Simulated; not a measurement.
## AlN: from supercell energies to defect levels (Mg on the Al site)

The calculation used an electronic-structure code, DFT PBE, scalar-relativistic, plane waves, PAW. (420 eV cutoff, 2×2×2 k-mesh, shifted by half a step, Gaussian smearing of 0.01 eV, collinear spin in charge 0 alone)

Host crystal, relaxed:

```
Al N
1.0
     3.13021    0.00000    0.00000
    -1.56510    2.71084    0.00000
     0.00000    0.00000    5.01804
Al N
2 2
Direct
  0.66667 0.33333 0.49923
  0.33333 0.66667 0.99923
  0.66667 0.33333 0.88077
  0.33333 0.66667 0.38077
```

The Mg on the Al site was set at (0.667, 0.333, 0.499) of the host cell, in a supercell of 36 sites (383 Å³), relaxed at fixed cell in each charge q, from a start with the atoms near it displaced at random. The host's Kohn–Sham gap is 4.03 eV and its static dielectric constant 8.8 (mean). For each charge: the supercell's free energy over the neutral one with q electrons exchanged at the valence band top, F(q) − F(0) + qE_v; the image-charge term; and the term that aligns the potential far from the defect with the host's.

| q | F(q) − F(0) + qE_v (eV) | image charge (eV) | alignment (eV) |
| --- | --- | --- | --- |
| +1 | 0.194 | 0.321 | -0.203 |
| 0 | 0.000 | 0.000 | 0.000 |
| -1 | 0.018 | 0.321 | -0.057 |

Task: Add the terms and find the levels between neighbouring charges, ε(q/q′) = [A(q′) − A(q)]/(q − q′), with and without the two corrections.

Result: A(q): 0.312 eV for +1, 0.000 eV for 0, 0.283 eV for -1.
```
 level corrected (eV over E_v) uncorrected (eV)
(+1/0)                    -0.31             -0.19
(0/-1)                     0.28              0.02
```

As a check, a point charge in a simple cubic cell of this volume has q²αe²/(2εL) = 0.319 q² eV (e² = 14.40 eV Å, α = 2.837, L = 7.26 Å); the shape of the real cell and the anisotropy of ε can change it somewhat. The term grows as q², so it pushes donor levels down and acceptor levels up.

Task: Which of these charges is lowest with the Fermi level at the valence band top, at mid-gap and at the conduction band bottom?

Result: The line A(q) + qE_F that lies lowest gives the charge: 0 at E_F = 0.00 eV, -1 at E_F = 2.02 eV, -1 at E_F = 4.03 eV. (+1/0) falls outside this Kohn–Sham gap, so the change of charge isn't reached within it; the real gap is usually wider and may hold a localised level, while a level that comes from a carrier in the host's bands only marks the band edge and moves with it. In charge +1 the cell has partly filled levels, from a carrier spread over the host's bands, a defect level that the small cell broadens into a band, or a degenerate defect level, so the levels beside it are doubtful. In charge +1 the extra carrier may sit in the host's bands, sampled away from their edge; a term of -0.30 eV would put the level beside it at that edge (it also undoes corrections that don't apply to a spread carrier) and isn't included above. Charges beyond those computed could lie lower near the band edges.

Task: The neutral defect forms at 3.34 eV with atoms taken from and returned to the elements. What are the formation energies at those three Fermi levels, and what share of sites would hold the defect at 1200 K with E_F at mid-gap, if the host still stood at that temperature?

Result: E_f = E_f(0) + A(q) + qE_F = 3.34, 1.61, -0.41 eV. In the dilute limit the share is exp(−E_f/k_BT) = exp(−1.607/0.1034) = 1.8×10⁻⁷, leaving out degeneracy and vibrational entropy. A negative value marks a Fermi level that can't be reached at these chemical potentials: the defect would form first and pull it back. Both elements stand at their elemental potentials, a limit that the host or competing compounds often put out of reach. The small cell and the narrow Kohn–Sham gap leave errors of tenths of an eV or more, which change the share by orders of magnitude.

Mg on the Al site acts as a single acceptor: with one valence electron fewer than Al, it leaves a hole in the N 2p states that form the top of the valence band, and filling that hole gives the -1 charge favoured at mid-gap and above. The corrected (0/-1) level lies low in the gap, at 0.28 eV, but nearly all of that depth comes from the corrections, since the uncorrected level is at 0.02 eV. This suggests a hole that is band-like in the neutral cell, so the calculation doesn't establish a localised acceptor state. Mg in AlN is known to be a deeper acceptor, with the hole probably trapped on a neighbouring N atom by lattice distortion; PBE's self-interaction error favours spreading such a hole and so tends to make the level too shallow. The formation energy falls as the Fermi level rises, so Mg enters least readily under the p-type conditions it is meant to create. Whether it yields free holes also depends on compensating donors, which weren't computed.

Time and hardware: 7 of the runs behind this took 1.9 to 78 s of wall time each (median 5.3 s), on 1 to 4 threads of AMD EPYC 7R43 (Zen 3) or virtual AMD Turin (Zen 5), where recorded. For example: PBE single point, 2.7 s on 4 threads; PBE relaxation (3 runs), 21 to 78 s each on 4 threads. Launch command of the longest: `dft run input.yaml --threads 4 --pin off --max-ram 10240MiB --backend cpu --events-out ev --progress --plain --runs-dir out`. Each time covers all that its run computed. Some machines were shared with other jobs. The program was a development build.
